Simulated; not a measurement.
The system is Sb2Au.

```
Au Sb
1.0
     0.00000    3.32800    3.32800
     3.32800    0.00000    3.32800
     3.32800    3.32800    0.00000
Au Sb
1 2
Direct
  0.00000 0.00000 0.00000
  0.75000 0.75000 0.75000
  0.25000 0.25000 0.25000
```

```yaml
Program: an electronic-structure code
Task: relaxation of cell and atoms
Functional: BLYP
Potentials_or_basis: built-in PAW
Cutoff: "420 eV (not typed: the program's choice for these potentials)"
k_mesh: 7 × 7 × 7
Occupations: fermi-dirac, width 0.05 eV
Spin: no spin polarisation
```

At the start: volume 24.57 Å³/atom.

Q: How do energy, volume and symmetry change on relaxing?

A: It ends after 5 steps and the volume is 29.22 Å³/atom (+18.9 %); space group Fm-3m (No. 225, to 0.05 Å).

Step by step:
| step | energy change (eV) | largest force (eV/Å) | volume (Å³) |
| --- | --- | --- | --- |
| 1 | 0.0000 | 0.0000 | 73.72 |
| 2 | -0.5407 | 0.0000 | 85.03 |
| 3 | -0.5544 | 0.0000 | 86.94 |
| 4 | -0.5554 | 0.0000 | 87.65 |
| 5 | -0.5584 | 0.0000 | 87.65 |

Final structure:
```
CELL_PARAMETERS angstrom
0.00000 3.52568 3.52568
3.52568 0.00000 3.52568
3.52568 3.52568 0.00000
ATOMIC_POSITIONS crystal
Au 0.00000 0.00000 0.00000
Sb 0.75000 0.75000 0.75000
Sb 0.25000 0.25000 0.25000
```

Caveat: the volume moved by over 15 %; the plane-wave basis is chosen anew once the cell has moved, so the energies of steps on either side of that aren't comparable; the PAW data sets come from PBE, with cores solved anew for the run's functional, which leaves a small shift of forces and pressure.

The BLYP cell relaxation behind this (3 atoms in its input) took 6.7 s of wall time on 2 threads of Arm Neoverse V2, with a peak memory of 0.39 GiB. The command was `dft run input.yaml --threads 2 --pin off --max-ram 5632MiB --backend cpu --events-out ev --progress --plain --runs-dir out`. The host was shared, so the time is rough. The program was a development build.
